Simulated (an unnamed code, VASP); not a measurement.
One calculation of Ta2C, two programs

Contents of INCAR:

```
ALGO = Fast
EDIFF = 1E-6
ENCUT = 520
GGA = PE
ISIF = 2
ISMEAR = 0
LASPH = True
LCHARG = False
LREAL = False
LWAVE = False
NBANDS = 20
NELM = 100
PREC = Accurate
SIGMA = 0.1
```

File KPOINTS:

```
k-points
0
Gamma
  15 15 8
```

POSCAR

```
Ta2C
1.0
    3.1059007354      0.0000000000      0.0000000000
   -1.5529503677      2.6897889385      0.0000000000
    0.0000000000      0.0000000000      4.9464000000
Ta C
2 1
Direct
    0.3333333333      0.6666666667      0.2520100000
    0.6666666667      0.3333333333      0.7479900000
    0.0000000000      0.0000000000      0.0000000000
```

Input for the unnamed code:

```yaml
crystal:
  lattice:
    - [3.1059007354, 0.0, 0.0]
    - [-1.5529503677, 2.6897889385, 0.0]
    - [0.0, 0.0, 4.9464]
  atoms:
    - { symbol: Ta, position: [0.3333333333, 0.6666666667, 0.25201] }
    - { symbol: Ta, position: [0.6666666667, 0.3333333333, 0.74799] }
    - { symbol: C, position: [0.0, 0.0, 0.0] }
basis:
  ecutwfc: 420
kpoints:
  mp_grid: { grid: [15, 15, 8] }
hamiltonian:
  xc: pbe
scf:
  occupations: { method: gaussian, width: 0.1 }
output:
  forces: true
  stress: true
  eigenvalues: true
  populations: true
```

Alike in both runs: task single point; functional PBE; k mesh 15 × 15 × 8; occupations gaussian, width 0.1 eV; no spin polarisation.

```csv
,VASP,unnamed code
version,VASP 6.6.1,unnamed code
potentials or method,"VASP PAW PBE potentials, release 64 (Ta_pv, C)","scalar-relativistic, plane waves, PAW"
plane-wave cutoff (eV),520,420
valence electrons in the cell,26,30
```

|  | VASP | unnamed code | unnamed code less VASP |
| --- | --- | --- | --- |
| gap on the k mesh at the Fermi level (eV) | none | none | - |
| pressure (GPa) | 4.4 | 4.0 | -0.41 |
| largest component of the traceless stress (GPa) | 0.33 | 0.31 | -0.022 |
| rms of the force components (eV/Å) | 0.133 | 0.115 | -0.0176 |

Atom by atom the forces differ by 0.018 eV/Å (rms over components). A gap of «none» marks a metal or a gap that the smearing closes. The functional is the same, so the differences come from potentials, cutoffs and numerics. The two sets of potentials don't hold the same shells in valence.

Spin-orbit coupling is left out, which matters for the levels of Ta.
